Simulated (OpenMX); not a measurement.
## ZnS (Wurtzite-2H): equation of state with PBE

The system is ZnS (Wurtzite-2H).

```
Zn S
1.0
     3.81100    0.00000    0.00000
    -1.90550    3.30042    0.00000
     0.00000    0.00000    6.23400
Zn S
2 2
Direct
  0.66667 0.33333 0.50000
  0.33333 0.66667 0.00000
  0.66667 0.33333 0.88500
  0.33333 0.66667 0.38500
```

- Program: OpenMX 3.8.5
- Task: equation of state
- Functional: PBE
- Potentials or basis: OpenMX 2013 PBE set, Zn6.0H-s2p2d1, S7.0-s2p2d1, fixed grid of 45 × 45 × 84 points
- k mesh: 9 × 9 × 5
- Occupations: fermi-dirac, width 0.05 eV
- Spin: no spin polarisation
- Mixing scheme: rmm-diisk
- SCF threshold: 1e-08 Ha
- Solver: band
- Grid points, held for all volumes: 45 × 45 × 84

- Equilibrium volume: 21.09 Å³/atom (rough: see the caveat)
- Bulk modulus at fixed shape and positions: 68 GPa (rough)

Energy against volume, from the lowest point:
```tsv
volume (Å³/atom)	energy (meV/atom)
18.427	88.76
18.819	61.98
19.211	40.65
19.603	24.28
19.995	12.23
20.387	4.25
20.779	0.00
```

Caveat: the transition metal has a single d function, too few for pressures, volumes and moments; the minimum lies near or beyond the end of the volumes run; volumes in these bases differ from converged ones by about 1 %, for some elements by several; the cell was scaled at fixed shape and fractional positions, which overstates the stiffness of a crystal with free parameters, most of all of layers and chains; the basis of atomic orbitals isn't converged, which shifts pressures, moduli and gaps.
